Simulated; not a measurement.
# MnZn: the effect of starting spin order

MnZn:

```
Zn Mn
1.0
     3.07000    0.00000    0.00000
     0.00000    3.07000    0.00000
     0.00000    0.00000    3.07000
Zn Mn
1 1
Direct
  0.50000 0.50000 0.50000
  0.00000 0.00000 0.00000
```

Alike in all runs:

- Program: an electronic-structure code
- Task: single point
- Functional: PBE
- Potentials or basis: built-in PAW
- Cutoff: 420 eV (not typed: the program's choice for these potentials)
- k mesh: 9 × 9 × 9
- Occupations: fermi-dirac, width 0.05 eV

| starting spin order | spin | starting moments | energy over the lowest run (meV/atom) | pressure (GPa) | final net moment (μB) | final largest site moment (μB) |
| --- | --- | --- | --- | --- | --- | --- |
| spin off | no spin polarisation | - | ? | ? | ? | ? |
| fm | collinear spin, ferromagnetic start | [0.0, 4.0] μB | 0.0 | -4.6 | 3.27 | 3.28 |
| random | collinear spin, random start | [0.0, 1.74] μB | 0.0 | -4.6 | 3.27 | 3.28 |

Q: What does the run with starting spin order spin off give?

A: Energy over the lowest run 493.5 meV/atom; pressure -18.6 GPa; final net moment 0.00 μB; final largest site moment 0.00 μB.

Time and hardware: 3 timed runs behind this (PBE single point; inputs of 2 atoms) took 0.84 to 2.1 s of wall time each, on 2 threads of Arm Neoverse V2. Launch command: `dft run input.yaml --threads 2 --pin off --max-ram 5632MiB --backend cpu --events-out ev --progress --plain --runs-dir out`. The hosts were shared, and the program was a development build.
